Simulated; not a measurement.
Sensitivity of the gradients in Be₂BH₃O₅ to the input

Cell: a Materials Project structure (computed, not necessarily an observed phase).

Space group Cc (No. 9); a = 7.7457, b = 4.4278, c = 10.8068 Å, β = 92.03°.

```csv
site,Wyckoff,site symmetry,x,y,z
Be1,4a,1,0.6701,0.0011,0.8052
Be3,4a,1,0.3302,0.9996,0.7013
B,4a,1,0.5001,0.5002,0.7510
H7,4a,1,0.5672,0.0006,0.9898
H9,4a,1,0.2665,0.8077,0.5079
H10,4a,1,0.2660,0.1906,0.5077
O13,4a,1,0.6828,0.0042,0.9554
O15,4a,1,0.1542,0.1540,0.7512
O16,4a,1,0.4995,0.1885,0.7507
O17,4a,1,0.3457,0.6543,0.7508
O21,4a,1,0.3220,0.9987,0.5467
```

One atom of each set is listed; the run and its k-mesh use a cell of 22 atoms with edges of 4.46, 4.46, 10.81 Å.

Reference run. Computed with an electronic-structure code: DFT, PBE, plane waves and PAW, scalar-relativistic, 420 eV cutoff, Γ-centred 6×6×3 k-points, Fermi–Dirac smearing 0.02 eV.

Task: The input is changed as follows: `hamiltonian.dispersion`: not typed → d4; `crystal.symmetry`: not typed → {detect: false}. What happens to V_zz (10²¹ V/m²) and η?

Result: 

| site | V_zz reference | η reference | V_zz changed | η changed |
| --- | --- | --- | --- | --- |
| Be1 | -0.27 | 0.10 | -0.27 | 0.10 |
| Be3 | -0.044 | 0.26 | -0.044 | 0.26 |
| B | 2.45 | 0.02 | 2.45 | 0.02 |
| H7 | 3.69 | 0.01 | 3.69 | 0.01 |
| H9 | 2.00 | 0.12 | 2.00 | 0.12 |
| H10 | 1.86 | 0.13 | 1.86 | 0.13 |
| O13 | 10.64 | 0.08 | 10.64 | 0.08 |
| O15 | 6.18 | 0.72 | 6.18 | 0.72 |
| O16 | 5.89 | 0.80 | 5.89 | 0.80 |
| O17 | 6.12 | 0.80 | 6.12 | 0.80 |
| O21 | -10.37 | 0.74 | -10.37 | 0.74 |

All printed values agree. The dispersion term depends on the positions alone and leaves the density as it is. Without symmetry the run does more work for the same result. SCF iterations: 7 and 7.

On the reference run: The lattice is static: at room temperature water may turn and average the couplings of its hydrogen.

Of two timed runs behind this (inputs of 22 atoms), the shorter took 60 s of wall time and the longer 1.7 min, on one thread of Arm Neoverse V2. Launch command: `dft run input.yaml --threads 1 --pin off --max-ram 2560MiB --backend cpu --events-out ev --progress --plain --runs-dir out`. The hosts were shared, so the times are rough. The program was a development build.
